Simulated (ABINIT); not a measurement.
# Si (Fd-3m) in ABINIT: settings compared

The runs below take Si through band structure, equation of state, with r2SCAN, LDA-Teter, PBE, HLE16.

Program: ABINIT 10.8.3 (patched build). These are calculated values, not measurements. Logs are shortened: lines on timing, memory, paths and dates and some standing lists are left out, and cuts for length are marked. The log counts tension as positive stress, the text compression.

## (1) The crystal as given

The structure is cubic, space group Fd-3m (No. 227). Conventional cell: a = 5.444 Å, b = 5.444 Å, c = 5.444 Å, α = 90.00°, β = 90.00°, γ = 90.00°. Si (site symmetry -43m) has 4 Si at 2.36 Å as nearest neighbours.

## (2) Band structure, r2SCAN

Input file run.abi:

```
# Datasets: ground state, then fixed potential
ndtset 2

# Pseudopotentials
pp_dirpath "./"
pseudos "Si.upf"

# Structure
acell 7.2740828278 7.2740828278 7.2740828278
rprim
     0.0000000000     0.7071067812     0.7071067812
     0.7071067812     0.0000000000     0.7071067812
     0.7071067812     0.7071067812     0.0000000000
ntypat 1
znucl 14
natom 2
typat 1 1
xcart
     2.7218511865     2.7218511865     2.7218511865
     4.0827767798     4.0827767798     4.0827767798 Angstrom

# Plane-wave basis
ecut 22.0

# Exchange and correlation
ixc -497498
usekden 1
nc_xccc_gspace 1
boxcutmin 3.0

# Bands and occupations
occopt 3
tsmear 0.05 eV

# SCF cycle
nstep 100

# Output
iomode 3
prtwf 0
prteig 0
prtebands 0
enunit 2
prtden1 1
prtkden1 1

# Dataset 1
kptopt1 1
ngkpt1 8 8 8
nshiftk1 1
shiftk1 0.0 0.0 0.0
nband1 8
tolvrs1 1.0e-9

# Dataset 2: bands along G-X-W-K-G-L-U-W-L-K
iscf2 -2
getden2 1
getkden2 1
nband2 12
nbdbuf2 2
tolwfr2 1.0e-12
kptopt2 -9
ndivsm2 6
prteig2 1
prtvol2 -3
kptbounds2
     0.0000000000     0.0000000000     0.0000000000
     0.5000000000     0.0000000000     0.5000000000
     0.5000000000     0.2500000000     0.7500000000
     0.3750000000     0.3750000000     0.7500000000
     0.0000000000     0.0000000000     0.0000000000
     0.5000000000     0.5000000000     0.5000000000
     0.6250000000     0.2500000000     0.6250000000
     0.5000000000     0.2500000000     0.7500000000
     0.5000000000     0.5000000000     0.5000000000
     0.3750000000     0.3750000000     0.7500000000
```

Potentials or basis: PseudoDojo NC SR PBE v0.4.1 standard.

Started as:

```console
$ abinit run.abi > log 2>&1
```

run.abo:

```text
.Version 10.8.3 of ABINIT
 DATASET    1 : space group Fd -3 m (#227); Bravais cF (face-center cubic)
================================================================================
 Values of the parameters that define the memory need for DATASET  1.
     intxc =       0    ionmov =       0      iscf =       7    lmnmax =       6
     lnmax =       6     mgfft =      48  mpssoang =       3    mqgrid =    3001
     natom =       2  nloc_mem =       1    nspden =       1   nspinor =       1
    nsppol =       1      nsym =      48    n1xccc =    2501    ntypat =       1
    occopt =       3   xclevel =       2
       mpw =        1356          nfft =      110592          nkpt =          29
================================================================================
================================================================================

 DATASET    2 : space group Fd -3 m (#227); Bravais cF (face-center cubic)
================================================================================
 Values of the parameters that define the memory need for DATASET  2.
     intxc =       0    ionmov =       0      iscf =      -2    lmnmax =       6
     lnmax =       6     mgfft =      48  mpssoang =       3    mqgrid =    3001
     natom =       2  nloc_mem =       1    nspden =       1   nspinor =       1
    nsppol =       1      nsym =      48    n1xccc =    2501    ntypat =       1
    occopt =       3   xclevel =       2
       mpw =        1367          nfft =      110592          nkpt =         103
================================================================================
================================================================================

--------------------------------------------------------------------------------
------------- Echo of variables that govern the present computation ------------
--------------------------------------------------------------------------------
 -outvars: echo values of preprocessed input variables --------
            acell      7.2740828278E+00  7.2740828278E+00  7.2740828278E+00 Bohr
              amu      2.80855000E+01
        boxcutmin      3.00000000E+00
             ecut      2.20000000E+01 Hartree
           enunit           2
           getden1          0
           getden2          1
          getkden1          0
          getkden2          1
             iscf1          7
             iscf2         -2
              ixc     -497498
           jdtset        1    2
           kptopt1          1
           kptopt2         -9
         kptrlatt        8    0    0      0    8    0      0    0    8
          kptrlen1     5.81926626E+01
          kptrlen2     3.00000000E+01
            natom           2
            nband1          8
            nband2         12
           nbdbuf1          0
           nbdbuf2          2
   nc_xccc_gspace           1
           ndtset           2
           ndivsm1          0
           ndivsm2          6
            ngfft          48      48      48
             nkpt1         29
             nkpt2        103
            nstep         100
             nsym          48
           ntypat           1
           occopt           3
        prtebands           0
           prteig1          0
           prteig2          1
          prtkden           1
           prtvol1          0
           prtvol2         -3
            prtwf           0
            rprim      0.0000000000E+00  7.0710678120E-01  7.0710678120E-01
                       7.0710678120E-01  0.0000000000E+00  7.0710678120E-01
                       7.0710678120E-01  7.0710678120E-01  0.0000000000E+00
           shiftk1     0.00000000E+00  0.00000000E+00  0.00000000E+00
           shiftk2     5.00000000E-01  5.00000000E-01  5.00000000E-01
          spgroup         227
           tolvrs1     1.00000000E-09
           tolvrs2     0.00000000E+00
           tolwfr1     0.00000000E+00
           tolwfr2     1.00000000E-12
           tsmear      1.83746611E-03 Hartree
            typat      1  1
          usekden           1
[... 739 lines left out ...]
)     Minimum=    1.7627E-03  at reduced coord.    0.0000    0.0000    0.0000
   Integrated=    3.0523E+00
--------------------------------------------------------------------------------

--- !ResultsGS
iteration_state: {dtset: 2, }
comment   : Summary of ground state results
lattice_vectors:
- [  0.0000000,   5.1435533,   5.1435533, ]
- [  5.1435533,   0.0000000,   5.1435533, ]
- [  5.1435533,   5.1435533,   0.0000000, ]
lattice_lengths: [   7.27408,    7.27408,    7.27408, ]
lattice_angles: [ 60.000,  60.000,  60.000, ] # degrees, (23, 13, 12)
lattice_volume:   2.7215714E+02
convergence: {deltae:  0.000E+00, res2:  0.000E+00, residm:  9.970E-13, diffor:  0.000E+00, }
etotal    :  -8.53266958E+00
entropy   :   0.00000000E+00
fermie    :   1.69325493E-01
cartesian_stress_tensor: null
pressure_GPa: null
xred      :
- [  5.0000E-01,   5.0000E-01,   5.0000E-01, Si]
- [  7.5000E-01,   7.5000E-01,   7.5000E-01, Si]
cartesian_forces: null
force_length_stats: {min: null, max: null, mean: null, }
...

 Integrated electronic density in atomic spheres:
 ------------------------------------------------
 Atom  Sphere_radius  Integrated_density
    1        2.00000          1.76880564
    2        2.00000          1.76880564
================================================================================

 ----iterations are completed or convergence reached----

 Mean square residual over all n,k,spin=   45.491E-14; max=  99.705E-14
 reduced coordinates (array xred) for    2 atoms
       0.500000000419      0.500000000419      0.500000000419
       0.750000000419      0.750000000419      0.750000000419

 cartesian coordinates (angstrom) at end:
    1      2.72185118697669     2.72185118697669     2.72185118697669
    2      4.08277677932331     4.08277677932331     4.08277677932331
 length scales=  7.274082827800  7.274082827800  7.274082827800 bohr
              =  3.849278860081  3.849278860081  3.849278860081 angstroms
 Eigenvalues (hartree) for nkpt= 103  k points:
 kpt#   1, nband= 12, wtk=  1.00000, kpt=  0.0000  0.0000  0.0000 (reduced coord)
  -0.30832    0.15651    0.15651    0.15651    0.25557    0.25557    0.25557    0.28140
   0.45939    0.45939    0.46798    0.59739
 kpt#   2, nband= 12, wtk=  1.00000, kpt=  0.0294  0.0000  0.0294 (reduced coord)
  -0.30774    0.15237    0.15397    0.15397    0.25420    0.25885    0.25885    0.28543
   0.45473    0.46005    0.47051    0.59871
 kpt#   3, nband= 12, wtk=  1.00000, kpt=  0.0588  0.0000  0.0588 (reduced coord)
  -0.30600    0.14132    0.14721    0.14721    0.25030    0.26782    0.26782    0.29591
   0.44268    0.46201    0.47787    0.60184
 kpt#   4, nband= 12, wtk=  1.00000, kpt=  0.0882  0.0000  0.0882 (reduced coord)
  -0.30309    0.12590    0.13793    0.13793    0.24440    0.28077    0.28077    0.30939
   0.42748    0.46528    0.48951    0.60657
 kpt#   5, nband= 12, wtk=  1.00000, kpt=  0.1176  0.0000  0.1176 (reduced coord)
  -0.29903    0.10804    0.12750    0.12750    0.23718    0.29629    0.29629    0.32148
   0.41423    0.46986    0.50471    0.61366
 kpt#   6, nband= 12, wtk=  1.00000, kpt=  0.1471  0.0000  0.1471 (reduced coord)
  -0.29383    0.08885    0.11677    0.11677    0.22927    0.31352    0.31352    0.32613
[... 277 lines left out ...]
 kpt#  99, nband= 12, wtk=  1.00000, kpt=  0.4250  0.4250  0.6500 (reduced coord)
  -0.19702   -0.10788    0.01526    0.08105    0.22994    0.35461    0.36180    0.41062
   0.50156    0.50701    0.62644    0.69012
 kpt# 100, nband= 12, wtk=  1.00000, kpt=  0.4125  0.4125  0.6750 (reduced coord)
  -0.18927   -0.10922    0.00187    0.07511    0.22274    0.37617    0.38388    0.39279
   0.49575    0.49839    0.65573    0.70691
 kpt# 101, nband= 12, wtk=  1.00000, kpt=  0.4000  0.4000  0.7000 (reduced coord)
  -0.18076   -0.11318   -0.00688    0.06977    0.21623    0.36084    0.40710    0.41384
   0.48859    0.49154    0.68913    0.72304
 kpt# 102, nband= 12, wtk=  1.00000, kpt=  0.3875  0.3875  0.7250 (reduced coord)
  -0.17213   -0.11960   -0.01038    0.06520    0.21076    0.33960    0.42987    0.44265
   0.48098    0.48783    0.72124    0.73678
 kpt# 103, nband= 12, wtk=  1.00000, kpt=  0.3750  0.3750  0.7500 (reduced coord)
  -0.16539   -0.12599   -0.00912    0.06152    0.20650    0.31934    0.44737    0.47020
   0.47544    0.49182    0.72672    0.74413
 Eigenvalues (   eV  ) for nkpt= 103  k points:
 kpt#   1, nband= 12, wtk=  1.00000, kpt=  0.0000  0.0000  0.0000 (reduced coord)
  -8.38988    4.25891    4.25891    4.25891    6.95444    6.95444    6.95444    7.65721
  12.50067   12.50067   12.73444   16.25592
 kpt#   2, nband= 12, wtk=  1.00000, kpt=  0.0294  0.0000  0.0294 (reduced coord)
  -8.37404    4.14622    4.18974    4.18974    6.91712    7.04369    7.04369    7.76689
  12.37373   12.51849   12.80323   16.29164
 kpt#   3, nband= 12, wtk=  1.00000, kpt=  0.0588  0.0000  0.0588 (reduced coord)
  -8.32656    3.84543    4.00584    4.00584    6.81091    7.28770    7.28770    8.05224
  12.04599   12.57194   13.00360   16.37702
 kpt#   4, nband= 12, wtk=  1.00000, kpt=  0.0882  0.0000  0.0882 (reduced coord)
  -8.24753    3.42584    3.75321    3.75321    6.65052    7.64004    7.64004    8.41896
  11.63239   12.66101   13.32025   16.50566
 kpt#   5, nband= 12, wtk=  1.00000, kpt=  0.1176  0.0000  0.1176 (reduced coord)
  -8.13710    2.93992    3.46933    3.46933    6.45407    8.06260    8.06260    8.74803
  11.27190   12.78568   13.73390   16.69862
 kpt#   6, nband= 12, wtk=  1.00000, kpt=  0.1471  0.0000  0.1471 (reduced coord)
  -7.99547    2.41776    3.17744    3.17744    6.23863    8.53134    8.53134    8.87432
[... 278 lines left out ...]
  -5.36111   -2.93547    0.41519    2.20536    6.25710    9.64943    9.84507   11.17347
  13.64802   13.79650   17.04637   18.77912
 kpt# 100, nband= 12, wtk=  1.00000, kpt=  0.4125  0.4125  0.6750 (reduced coord)
  -5.15040   -2.97204    0.05080    2.04378    6.06105   10.23612   10.44583   10.68824
  13.49009   13.56193   17.84342   19.23611
 kpt# 101, nband= 12, wtk=  1.00000, kpt=  0.4000  0.4000  0.7000 (reduced coord)
  -4.91874   -3.07981   -0.18708    1.89853    5.88392    9.81895   11.07769   11.26108
  13.29526   13.37561   18.75220   19.67499
 kpt# 102, nband= 12, wtk=  1.00000, kpt=  0.3875  0.3875  0.7250 (reduced coord)
  -4.68382   -3.25457   -0.28254    1.77418    5.73507    9.24104   11.69725   12.04524
  13.08822   13.27446   19.62602   20.04879
 kpt# 103, nband= 12, wtk=  1.00000, kpt=  0.3750  0.3750  0.7500 (reduced coord)
  -4.50059   -3.42823   -0.24816    1.67396    5.61924    8.68964   12.17348   12.79486
  12.93748   13.38307   19.77496   20.24887

== END DATASET(S) ==============================================================
================================================================================

 -outvars: echo values of variables after computation  --------
            acell      7.2740828278E+00  7.2740828278E+00  7.2740828278E+00 Bohr
           etotal1    -8.5326695765E+00
            fcart1    -1.4274087730E-29  3.8075816490E-29 -2.3199037068E-29
                       1.4274087730E-29 -3.8075816490E-29  2.3199037068E-29
            rprim      0.0000000000E+00  7.0710678120E-01  7.0710678120E-01
                       7.0710678120E-01  0.0000000000E+00  7.0710678120E-01
                       7.0710678120E-01  7.0710678120E-01  0.0000000000E+00
           strten1    -2.9104263774E-05 -2.9104263774E-05 -2.9104263774E-05
                       0.0000000000E+00  0.0000000000E+00  0.0000000000E+00
           xangst      2.7218511870E+00  2.7218511870E+00  2.7218511870E+00
                       4.0827767793E+00  4.0827767793E+00  4.0827767793E+00
             xred      5.0000000042E-01  5.0000000042E-01  5.0000000042E-01
                       7.5000000042E-01  7.5000000042E-01  7.5000000042E-01
 Calculation completed.
```

Wall time 3.1 min (1 thread of Intel Xeon 6975P-C (Granite Rapids), shared host); peak memory 0.12 GiB.

What came out:

* Free energy: -232.1858 eV
* Pressure: 0.9 GPa
* Band gap on the k mesh: 0.74 eV, indirect (least direct gap 2.70 eV)
* Band gap along the path: 0.70 eV, indirect (least direct gap 2.70 eV)
* Valence electrons inside the program's atomic spheres: Si 1.77 (radii [1.0584] Å)

Levels at the corners of the path, in eV from the valence-band top:
```tsv
point	band 1	band 2	band 3	band 4	band 5	band 6	band 7	band 8	band 9
Γ	-12.65	0.00	0.00	0.00	2.70	2.70	2.70	3.40	8.24
X	-8.31	-8.31	-3.04	-3.04	0.85	0.85	10.70	10.70	11.78
W	-8.15	-8.15	-4.04	-4.04	4.61	4.61	5.28	5.28	11.27
K	-8.76	-7.69	-4.51	-2.58	1.36	4.43	7.91	8.54	8.68
Γ	-12.65	0.00	0.00	0.00	2.70	2.70	2.70	3.40	8.24
L	-10.23	-7.35	-1.29	-1.29	1.62	3.57	3.57	8.26	11.30
U	-8.76	-7.69	-4.51	-2.58	1.36	4.43	7.91	8.54	8.68
W	-8.15	-8.15	-4.04	-4.04	4.61	4.61	5.28	5.28	11.27
L	-10.23	-7.35	-1.29	-1.29	1.62	3.57	3.57	8.26	11.30
K	-8.76	-7.69	-4.51	-2.58	1.36	4.43	7.91	8.54	8.68
```

Caveat: a meta-GGA on potentials with a model core is unreliable; the potentials were made for another functional, which shifts forces and pressure.

[end of part 1 of 3]
